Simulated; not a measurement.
## KAgSe (P4/nmm)

These are results of an electronic-structure code, DFT r2SCAN, scalar-relativistic, plane waves, PAW, not measurements.

Cutoff 500 eV; k points 6×6×4 on the computed 6-atom cell (Γ-centred); Gaussian smearing, width 0.02 eV; no spin polarisation.

The structure is relaxed at this level of theory with its symmetry kept. Whether it is the stable form of this composition wasn't checked.

Space group P4/nmm:1 (No. 129). a = 4.509 Å, b = 4.509 Å, c = 7.691 Å, α = 90.00°, β = 90.00°, γ = 90.00°
| atom | site | symmetry | x | y | z |
| --- | --- | --- | --- | --- | --- |
| K | 2c | 4mm | 0.0000 | 0.5000 | 0.6617 |
| Ag | 2a | -4m2 | 0.0000 | 0.0000 | 0.0000 |
| Se | 2c | 4mm | 0.0000 | 0.5000 | 0.2171 |

| Quantity | Value |
| --- | --- |
| Space group | P4/nmm (No. 129) |
| Volume per atom | 26.06 Å³ |
| Formation energy from the elements' standard states (uncorrected) | -0.802 eV/atom |
| Generalised Kohn–Sham band gap | 0.94 eV, direct at Γ |
| Löwdin character of the top 1 eV of the valence band | Se 4p 70 %, Ag 4d 24 % |
| Löwdin character of the lowest 1 eV of the conduction band | K 4s 33 %, Se 4p 23 %, Ag 5s 21 %, Se 4s 17 % |
| Electron masses at the edge by Cartesian direction of the standard setting (m_e; degenerate bands sorted by energy; no spin-orbit coupling) | x: 0.17; y: 0.17; z: 0.21 |
| Hole masses at the edge by Cartesian direction of the standard setting (m_e; degenerate bands sorted by energy; no spin-orbit coupling) | x: 2.1, 0.18; y: 2.1, 0.18; z: 10, 10 |
| Bulk modulus | 30 GPa |
| Its pressure derivative | 6.2 |
| Bader charges (e) | K (2 in the cell) 0.78, Ag (2 in the cell) 0.24, Se (2 in the cell) -1.02 |

Cost: 8 runs of about 14 core-minutes in all, on Arm Neoverse V2 (shared hosts).